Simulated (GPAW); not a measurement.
Crystal: BiClO.

```
CELL_PARAMETERS angstrom
3.88551 0.00000 0.00000
0.00000 3.88551 0.00000
0.00000 0.00000 7.34890
ATOMIC_POSITIONS crystal
Bi 0.00000 0.50000 0.67096
Bi 0.50000 0.00000 0.32904
Cl 0.50000 0.00000 0.85280
Cl 0.00000 0.50000 0.14720
O 0.50000 0.50000 0.50000
O 0.00000 0.00000 0.50000
```

Base run:

| Item | Value |
| --- | --- |
| Program | GPAW 26.7.0 |
| Functional | RPBE |
| Potentials or basis | the program's PAW data sets (release 1.2.1) made for this functional |
| Cutoff | 800 eV |
| Basis | pw |
| k mesh | 7 × 7 × 4 |
| Occupations | fermi-dirac, width 0.05 eV |
| Spin | no spin polarisation |

Its results: band gap on the k mesh 2.68 eV, indirect (least direct gap 3.08 eV); pressure 6.8 GPa; largest force 0.433 eV/Å.

Problem. The run is repeated on the same cell with these changes: functional from RPBE to revPBE; band points from 100 to 60. What comes out?

Solution. Band gap on the k mesh 2.65 eV, indirect (least direct gap 3.06 eV); pressure 6.0 GPa; largest force 0.399 eV/Å.

Caveats: spin-orbit coupling is left out, which as a rule narrows the gap of such compounds by several tenths of an eV.

Wall times with 6 atoms in the input: revPBE band structure, 5.3 min; RPBE band structure, 7.3 min. They ran on one thread of Arm Neoverse V2. The times give a sense of scale, and aren't a controlled comparison. The hosts were shared with other jobs.
